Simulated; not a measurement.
# Au: the effect of functional

The system is Au.

```
CELL_PARAMETERS angstrom
-1.65727 1.65727 1.65727
1.65727 -1.65727 1.65727
1.65727 1.65727 -1.65727
ATOMIC_POSITIONS crystal
Au 0.00000 0.00000 0.00000
```

This isn't the form of Au at room conditions, which is fcc.

Alike in all runs:

| Property | Result |
| --- | --- |
| Program | unnamed code |
| Task | band structure |
| Potentials or basis | all-electron LAPW, scalar-relativistic |
| Cutoff | 251 eV (chosen from the basis error) |
| Basis error allowed | 0.001 eV/atom |
| k mesh | 11 × 11 × 11 |
| Occupations | fermi-dirac, width 0.05 eV |
| Spin | no spin polarisation |

| functional | pressure (GPa) |
| --- | --- |
| PBEsol | ? |
| LDA | -13.1 |
| r2SCAN | -4.2 |

Task: What does the run with functional PBEsol give?

Result: Pressure -8.9 GPa.

Run times: 3 timed runs behind this took 7 to 14 s of wall time each, on one thread of Arm Neoverse V1 or Arm Neoverse V2. The hosts were shared with other jobs. The program was a development build.
